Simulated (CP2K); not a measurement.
# Si (P-1) in CP2K: a run that goes wrong, beside a sound one

A flawed run on Si and a sound one for comparison.

All numbers are computed with CP2K 2026.2; they aren't measurements. Logs are shortened: lines on timing, memory, paths and dates and some standing lists are left out, and cuts for length are marked.

## 1. The structure

The typed cell holds 1 atom: a = 2.663 Å, b = 2.615 Å, c = 2.488 Å, α = 88.18°, β = 90.31°, γ = 122.18°.

This isn't the form of Si at room conditions, which is diamond.

## 2. A run with an altered input

Contents of si_scf.inp:

```
&GLOBAL
  PROJECT si_scf
  RUN_TYPE ENERGY_FORCE
  PRINT_LEVEL LOW
&END GLOBAL
&FORCE_EVAL
  METHOD QS
  STRESS_TENSOR ANALYTICAL
  &DFT
    BASIS_SET_FILE_NAME BASIS_MOLOPT_UZH
    POTENTIAL_FILE_NAME POTENTIAL_UZH
    &MGRID
      CUTOFF 450
      REL_CUTOFF 60
      NGRIDS 4
    &END MGRID
    &QS
      METHOD GPW
      EPS_DEFAULT 1.0E-9
    &END QS
    &KPOINTS
      SCHEME MONKHORST-PACK 12 12 11
      GAMMA_CENTERED T
      SYMMETRY T
      SYMMETRY_BACKEND SPGLIB
    &END KPOINTS
    &SCF
      SCF_GUESS ATOMIC
      EPS_SCF 1.0E-6
      MAX_SCF 2
      ADDED_MOS 8
      CHOLESKY OFF
      EPS_EIGVAL 1.0E-7
      &DIAGONALIZATION ON
        ALGORITHM STANDARD
      &END DIAGONALIZATION
      &MIXING ON
        METHOD BROYDEN_MIXING
        ALPHA 0.4
        BETA 1.5
        NBUFFER 8
      &END MIXING
      &SMEAR ON
        METHOD FERMI_DIRAC
        ELECTRONIC_TEMPERATURE [K] 580.226
      &END SMEAR
    &END SCF
    &XC
      &XC_FUNCTIONAL PBE
      &END XC_FUNCTIONAL
    &END XC
    &PRINT
      &KPOINTS ON
      &END KPOINTS
      &MULLIKEN ON
      &END MULLIKEN
      &MO ON
        ENERGIES T
        OCCUPATION_NUMBERS T
        &EACH
          QS_SCF 0
        &END EACH
        ADD_LAST NUMERIC
      &END MO
    &END PRINT
  &END DFT
  &SUBSYS
    &CELL
      A 2.6625057424 0.0000000000 0.0000000000
      B -1.3928676793 2.2133389794 0.0000000000
      C -0.0133802894 0.0847961291 2.4866391473
      PERIODIC XYZ
    &END CELL
    &COORD
      SCALED
      Si  0.0000000000 0.0000000000 0.0000000000
    &END COORD
    &KIND Si
      BASIS_SET TZVP-MOLOPT-PBE-GTH-q4
      POTENTIAL GTH-PBE-q4
    &END KIND
    &PRINT
      &ATOMIC_COORDINATES ON
      &END ATOMIC_COORDINATES
      &CELL ON
      &END CELL
    &END PRINT
  &END SUBSYS
  &PRINT
    &FORCES ON
    &END FORCES
    &STRESS_TENSOR ON
    &END STRESS_TENSOR
  &END PRINT
&END FORCE_EVAL
```

Potentials or basis: POTENTIAL_UZH Si GTH-PBE-q4; TZVP-MOLOPT-PBE-GTH basis.

Launch:

```console
> OMP_NUM_THREADS=1 cp2k.psmp -i si_scf.inp -o si_scf.out
```

si_scf.out:

```text

 CP2K| version string:                                       CP2K version 2026.2
 CP2K| Input file name                                                si_scf.inp

 GLOBAL| Force Environment number                                              1
 GLOBAL| Basis set file name                                    BASIS_MOLOPT_UZH
 GLOBAL| Potential file name                                       POTENTIAL_UZH
 GLOBAL| MM Potential file name                                     MM_POTENTIAL
 GLOBAL| Coordinate file name                                      __STD_INPUT__
 GLOBAL| Method name                                                        CP2K
 GLOBAL| Project name                                                     si_scf
 GLOBAL| Run type                                                   ENERGY_FORCE
[... 170 lines left out ...]
  Total energy (extrapolated to T->0):                         -4.01877872608896

 *******************************************************************************
 *   ___                                                                       *
 *  /   \                                                                      *
 * [ABORT]                                                                     *
 *  \___/     SCF run NOT converged. To continue the calculation regardless,   *
 *    |             please set the keyword IGNORE_CONVERGENCE_FAILURE.         *
 *  O/|                                                                        *
 * /| |                                                                        *
 * / \                                                            qs_scf.F:702 *
 *******************************************************************************

 ===== Routine Calling Stack =====

            4 scf_env_do_scf
            3 qs_energies
            2 qs_forces
            1 CP2K
```

It took 12 s on 1 thread of Arm Neoverse V2, shared host; peak memory 0.21 GiB.

The calculation stopped without meeting its thresholds. The fault, put in on purpose: far too few SCF iterations allowed.

## 3. Single point, PBE

si_scf.inp, as its differences from that of step 2:

```diff
@@ -12,3 +12,3 @@
     &MGRID
-      CUTOFF 450
+      CUTOFF 675
       REL_CUTOFF 60
@@ -29,3 +29,3 @@
       EPS_SCF 1.0E-6
-      MAX_SCF 2
+      MAX_SCF 100
       ADDED_MOS 8
```

Potentials or basis: POTENTIAL_UZH Si GTH-PBE-q4; TZVP-MOLOPT-PBE-GTH basis.

Launch:

```console
> OMP_NUM_THREADS=1 cp2k.psmp -i si_scf.inp -o si_scf.out
```

It took 59 s on 1 thread of Arm Neoverse V2, shared host; peak memory 0.24 GiB.

It converged, with:

```yaml
Free_energy: -106.7640 eV
Pressure: 2.7 GPa
Band_gap_on_the_k_mesh: none (metal or under the smearing width)
```

Stress tensor (GPa, compression positive):
```
 3.53  2.74  0.14
 2.74  3.99 -2.76
 0.14 -2.76  0.70
```

Levels at points of the mesh, in eV from the Fermi level:
```tsv
k point	band 1	band 2	band 3	band 4	band 5
(0.00, 0.00, 0.00)	-14.21	7.61	7.78	9.99	11.11
(0.00, 0.50, 0.00)	-7.16	-6.73	4.52	6.60	12.72
(0.50, 0.00, 0.00)	-7.54	-6.86	5.31	7.11	12.54
(0.50, 0.50, 0.00)	-8.03	-7.01	6.29	7.67	12.14
```

Caveat: the basis of atomic orbitals isn't converged, which shifts pressures, moduli and gaps.
